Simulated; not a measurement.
# HfTe2: Wannier functions with LDA

The system is HfTe2.

```
CELL_PARAMETERS angstrom
3.99240 0.00000 0.00000
-1.99620 3.45752 0.00000
0.00000 0.00000 7.03236
ATOMIC_POSITIONS crystal
Hf 0.00000 0.00000 0.00000
Te 0.66667 0.33333 0.75270
Te 0.33333 0.66667 0.24730
```

The cell is a database's computed one.

```
Program             : unnamed code
Task                : Wannier functions
Functional          : LDA
Potentials or basis : built-in PAW earlier set
Cutoff              : 620 eV
Density cutoff      : 2480 eV
k mesh              : 8 × 8 × 4
Occupations         : gaussian, width 0.1 eV
Spin                : no spin polarisation
```

* Band gap on the k mesh: none (metal or under the smearing width)
* Total Wannier spread: 24.07 Å² over 11 functions

Levels at points of the mesh, in eV from the Fermi level:
| k point | band 27 | band 28 | band 29 | band 30 | band 31 | band 32 |
| --- | --- | --- | --- | --- | --- | --- |
| (0.00, 0.00, 0.00) | -0.17 | 0.35 | 0.35 | 0.82 | 0.85 | 0.85 |
| (0.00, 0.00, -0.50) | -2.12 | 0.22 | 0.22 | 0.84 | 0.84 | 1.28 |
| (0.00, -0.50, 0.00) | -2.28 | -2.16 | -1.22 | 0.10 | 2.26 | 2.27 |
| (0.00, -0.50, -0.50) | -2.29 | -1.27 | -0.98 | -0.09 | 2.26 | 2.27 |

Wannier centres (Å) and spreads (Å²):
| function | x | y | z | spread |
| --- | --- | --- | --- | --- |
| 1 | 0.000 | 0.000 | 0.000 | 1.862 |
| 2 | 0.000 | 0.000 | 0.000 | 1.862 |
| 3 | 0.000 | 0.000 | 0.000 | 1.867 |
| 4 | 0.000 | 0.000 | 0.000 | 1.867 |
| 5 | 0.000 | 0.000 | 0.000 | 1.868 |
| 6 | -0.047 | 2.285 | 1.618 | 2.396 |
| 7 | 2.004 | 1.102 | 5.414 | 2.396 |
| 8 | 1.989 | 1.206 | 5.414 | 2.396 |
| 9 | 0.049 | 2.326 | 1.619 | 2.396 |
| 10 | 0.000 | 2.305 | 1.776 | 2.582 |
| 11 | 1.996 | 1.153 | 5.256 | 2.582 |

Run time: 29 s on 2 threads of Intel(R) Xeon(R) Platinum 8175M CPU @ 2.50GHz (Skylake/Cascade Lake) (shared host), peak memory 0.74 GiB.

 The run has no spin-orbit coupling, so splittings on Hf, Te are missing.
